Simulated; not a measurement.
# Stationary points along a deformation path in CaAlSiH

The calculation used DFT LDA, scalar-relativistic, plane waves, PAW. Settings: plane waves to 420 eV, k-mesh 12×12×8 (Γ-centred), Gaussian smearing 0.03 eV. No spin polarisation. Energies are free energies at this smearing, counted from the undisturbed cell; pressure is positive in compression.

Reference structure (as given, not relaxed at this level; it stands at -3.7 GPa, and it needn't be the usual structure):

```
Ca Al Si H
1.0
     4.14328    0.00000    0.00000
    -2.07164    3.58819    0.00000
     0.00000    0.00000    4.69823
Ca Al Si H
1 1 1 1
Direct
  0.00000 0.00000 0.99992
  0.66667 0.33333 0.45711
  0.33333 0.66667 0.56589
  0.66667 0.33333 0.08378
```

At fixed volume and fractional coordinates, lengths along (0.000, 0.000, 1.000) are scaled against those across it; ρ is that ratio over its starting value. V = 17.462 Å³/atom. Δσ is the stress along the axis less the mean stress across it (compression positive).

| ρ | ΔE (meV/atom) | Δσ (GPa) | space group |
| --- | --- | --- | --- |
| 0.850 | 97.0 | 15.80 | P3m1 |
| 0.920 | 27.2 | 8.44 | P3m1 |
| 0.960 | 7.3 | 4.41 | P3m1 |
| 1.000 | 0.0 | 0.52 | P3m1 |
| 1.100 | 27.8 | -8.54 | P3m1 |
| 1.200 | 108.1 | -16.88 | P3m1 |

Problem. How does the stress give the slope of the energy, and where is the energy stationary?

Solution. Along the path d ln(length) is 2/3 d ln ρ on the axis and −1/3 d ln ρ across it, so dE/d ln ρ = −(2/3) V Δσ: the energy falls with ρ where Δσ is positive. Δσ vanishes or changes sign between ρ = 1.000 and 1.100, a minimum (near 1.01 by linear interpolation). Pairs of stationary points between two samples would go unseen, and could change a minimum read from distant neighbours into a maximum.

Problem. Integrate that slope from ρ = 1 to 1.200 by the trapezoid rule.

Solution. With V/N in Å³ and 1 eV/Å³ = 160.2 GPa the slopes at ρ = 1.000, 1.100, 1.200 are -38, 621, 1226 meV/atom per unit of ln ρ. The steps add 27.8 + 80.4 = 108.1 meV/atom, against 108.1 from the energies; the trapezoid rule misses the curvature of the slope within each step.

Forces appear on the atoms along this scan, and letting them relax would lower the energy and soften the response.

Run times: 5 of the runs behind this (LDA single point; inputs of 4 atoms) took 12 to 13 s of wall time each (median 12 s), on one thread (processor not recorded). The program was a development build.
